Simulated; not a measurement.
## How the field gradients follow the size of the cell in RbMgCl₃

Reference cell: an entry of the Crystallography Open Database (COD), its atoms then relaxed with PBE in this cell.

```yaml
crystal:
  lattice:
    - [7.09500, 0.00000, 0.00000]
    - [-3.54750, 6.14445, 0.00000]
    - [0.00000, 0.00000, 17.57800]
  atoms:
    - { symbol: Rb, position: [0.33333, 0.66667, 0.08831] }
    - { symbol: Rb, position: [0.66667, 0.33333, 0.58831] }
    - { symbol: Rb, position: [0.33333, 0.66667, 0.41169] }
    - { symbol: Rb, position: [0.66667, 0.33333, 0.91169] }
    - { symbol: Rb, position: [0.00000, 0.00000, 0.25000] }
    - { symbol: Rb, position: [0.00000, 0.00000, 0.75000] }
    - { symbol: Mg, position: [0.00000, 0.00000, 0.00000] }
    - { symbol: Mg, position: [0.00000, 0.00000, 0.50000] }
    - { symbol: Mg, position: [0.33333, 0.66667, 0.83939] }
    - { symbol: Mg, position: [0.66667, 0.33333, 0.33939] }
    - { symbol: Mg, position: [0.33333, 0.66667, 0.66061] }
    - { symbol: Mg, position: [0.66667, 0.33333, 0.16061] }
    - { symbol: Cl, position: [0.50702, 0.01405, 0.25000] }
    - { symbol: Cl, position: [0.49298, 0.50702, 0.75000] }
    - { symbol: Cl, position: [0.98595, 0.49298, 0.25000] }
    - { symbol: Cl, position: [0.49298, 0.98595, 0.75000] }
    - { symbol: Cl, position: [0.50702, 0.49298, 0.25000] }
    - { symbol: Cl, position: [0.01405, 0.50702, 0.75000] }
    - { symbol: Cl, position: [0.83405, 0.66809, 0.08196] }
    - { symbol: Cl, position: [0.16595, 0.83405, 0.58196] }
    - { symbol: Cl, position: [0.33191, 0.16595, 0.08196] }
    - { symbol: Cl, position: [0.16595, 0.33191, 0.58196] }
    - { symbol: Cl, position: [0.83405, 0.16595, 0.08196] }
    - { symbol: Cl, position: [0.66809, 0.83405, 0.58196] }
    - { symbol: Cl, position: [0.33191, 0.16595, 0.41804] }
    - { symbol: Cl, position: [0.16595, 0.83405, 0.91804] }
    - { symbol: Cl, position: [0.83405, 0.66809, 0.41804] }
    - { symbol: Cl, position: [0.66809, 0.83405, 0.91804] }
    - { symbol: Cl, position: [0.83405, 0.16595, 0.41804] }
    - { symbol: Cl, position: [0.16595, 0.33191, 0.91804] }
```

Sites (sets of like atoms) are named by element and the number of their first atom in this list.

Method: Kohn–Sham DFT, PBE, plane waves and PAW, scalar-relativistic, 420 eV cutoff, Γ-centred 5×5×2 k-points, Fermi–Dirac smearing 0.02 eV.

The cell is scaled uniformly, and the ions keep their fractional positions. Sites with gradients under 0.05 are left out.

**Question.** How do the gradients (10²¹ V/m²) respond?

**Answer.** 

```json
{"V/V₀": "0.95", "Rb1 V_zz (η)": "0.48 (0.00)", "Rb5 V_zz (η)": "0.57 (0.00)", "Mg9 V_zz (η)": "-0.11 (0.00)", "Cl13 V_zz (η)": "-4.82 (0.14)", "Cl19 V_zz (η)": "8.40 (0.03)"}
{"V/V₀": "0.97", "Rb1 V_zz (η)": "0.47 (0.00)", "Rb5 V_zz (η)": "0.55 (0.00)", "Mg9 V_zz (η)": "-0.11 (0.00)", "Cl13 V_zz (η)": "-4.95 (0.15)", "Cl19 V_zz (η)": "8.63 (0.03)"}
{"V/V₀": "1.00", "Rb1 V_zz (η)": "0.45 (0.00)", "Rb5 V_zz (η)": "0.51 (0.00)", "Mg9 V_zz (η)": "-0.11 (0.00)", "Cl13 V_zz (η)": "-5.13 (0.17)", "Cl19 V_zz (η)": "8.95 (0.03)"}
```

Logarithmic slopes d ln|V_zz|/d ln V over the series, for the sites that change steadily: Rb1 -1.4, Rb5 -2.1, Cl13 1.2, Cl19 1.2. Point charges on a uniformly scaled lattice would give −1; charge that moves in the bonds makes the difference.

The atoms aren't relaxed in the scaled cells (forces up to 0.28 eV/Å): every bond scales with the cell, where a real crystal would keep its stiff bonds nearly fixed.

Without spin–orbit coupling (the program notes it for Rb) the gradients can shift by some per cent, and by up to a factor of two, as the program warns.

Time and hardware: 3 timed runs behind this (inputs of 30 atoms) needed 25 to 51 s of wall time each, on 4 threads of Intel Xeon Platinum 8488C (Sapphire Rapids). Launch command: `dft run input.yaml --threads 4 --pin off --max-ram 8192MiB --backend cpu --events-out ev --progress --plain --runs-dir out`. The hosts were shared with other jobs. The program was a development build.
